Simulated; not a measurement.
**CsCl: from the listed structure to its properties**

The task here is to estimate one member of a computed series from the others.

Method: DFT LDA, scalar-relativistic, plane waves, PAW.

## The system as given

Symmetry: Fm-3m, No. 225, cubic system. The conventional cell has a = 7.020 Å, b = 7.020 Å, c = 7.020 Å, α = 90.00°, β = 90.00°, γ = 90.00°. Cs (site symmetry m-3m) has 6 Cl at 3.51 Å in its first shell of neighbours. Around Cl (site symmetry m-3m) lie 6 Cs at 3.51 Å.

Coordinates:

```cif
data_structure
_symmetry_space_group_name_H-M 'P 1'
_symmetry_Int_Tables_number 1
_cell_length_a 4.9639
_cell_length_b 4.9639
_cell_length_c 4.9639
_cell_angle_alpha 60.000
_cell_angle_beta 60.000
_cell_angle_gamma 60.000
_cell_volume 86.49
loop_
_atom_site_label
_atom_site_type_symbol
_atom_site_fract_x
_atom_site_fract_y
_atom_site_fract_z
_atom_site_occupancy
Cs1 Cs 0.00000 0.00000 0.00000 1
Cl1 Cl 0.50000 0.50000 0.50000 1
```

Source of the structure: the Crystallography Open Database.

The first run:

(A quick probe on a coarse mesh, which set the mesh and smearing, is not shown.)

The input, input.yaml:

```yaml
crystal:
  lattice:
    - [0.0, 3.51, 3.51]
    - [3.51, 0.0, 3.51]
    - [3.51, 3.51, 0.0]
  atoms:
    - { symbol: Cs, position: [0.0, 0.0, 0.0] }
    - { symbol: Cl, position: [0.5, 0.5, 0.5] }
basis:
  ecutwfc: 420
kpoints:
  mp_grid: { grid: [6, 6, 6] }
hamiltonian:
  xc: lda
scf:
  occupations: { method: gaussian, width: 0.02 }
output:
  forces: true
  stress: true
  eigenvalues: true
  write_density: true
  write_potential: true
  elf: true
  volumetric_format: npy
relax:
  adjacent_minimum: "off"
  f_tol: 0.005
  max_steps: 80
  cell: { stress_tol: 0.05 }
```

Run with:

```bash
dft run input.yaml --threads 1 --pin off --max-ram 2560MiB --backend cpu --events-out ev --progress --plain --runs-dir out
```

Among the steps run: Relaxing cell and atoms; Relaxation repeated from the new cell; Static run: bands, density of states and charges; Band edges anywhere in the zone; Levels beside the edges; Volume × 0.97; The cell scaled to 1.03 of its volume; Point at V/V0 = 0.94; Volume × 1.06.

One table of the session follows, with a row left open; its other results are not shown here.

It belongs to the step «Fit of the equation of state». 

```
volume (Å³/atom)  energy above the lowest point (meV/atom)  pressure (GPa)  gap on the mesh (eV)
          35.925                                       9.4            1.41                  4.79
          37.072                                         ?               ?                     ?
          38.218                                       0.0            0.00                  4.73
          39.365                                       2.0           -0.53                  4.67
          40.511                                       7.4           -0.97                  4.62
```

Estimate the missing values for volume (Å³/atom) = 37.072.

Worked estimate for «energy above the lowest point (meV/atom)». A straight line through the neighbours (35.925, 9.4) and (38.218, 0.0) gives 9.4 + (0.0 − 9.4) × (37.072 − 35.925) / (38.218 − 35.925) = 4.7; a parabola fitted to 3 rows on both sides gives 2.5.

**Answer.** energy above the lowest point (meV/atom): 2.2; pressure (GPa): 0.64; gap on the mesh (eV): 4.78. In «energy above the lowest point (meV/atom)» the line misses by +2.5 and the parabola by +0.3.

Time and hardware: 10 of the runs behind this (inputs of 2 atoms) needed 1.3 to 12 s of wall time each (median 2 s), on one thread of Arm Neoverse V1. For example: LDA single point (6 runs), 1.3 to 12 s each; LDA cell relaxation (2 runs), 4 to 9.8 s each. Each time covers all that its run computed. The hosts were shared with other jobs. The program was a development build.
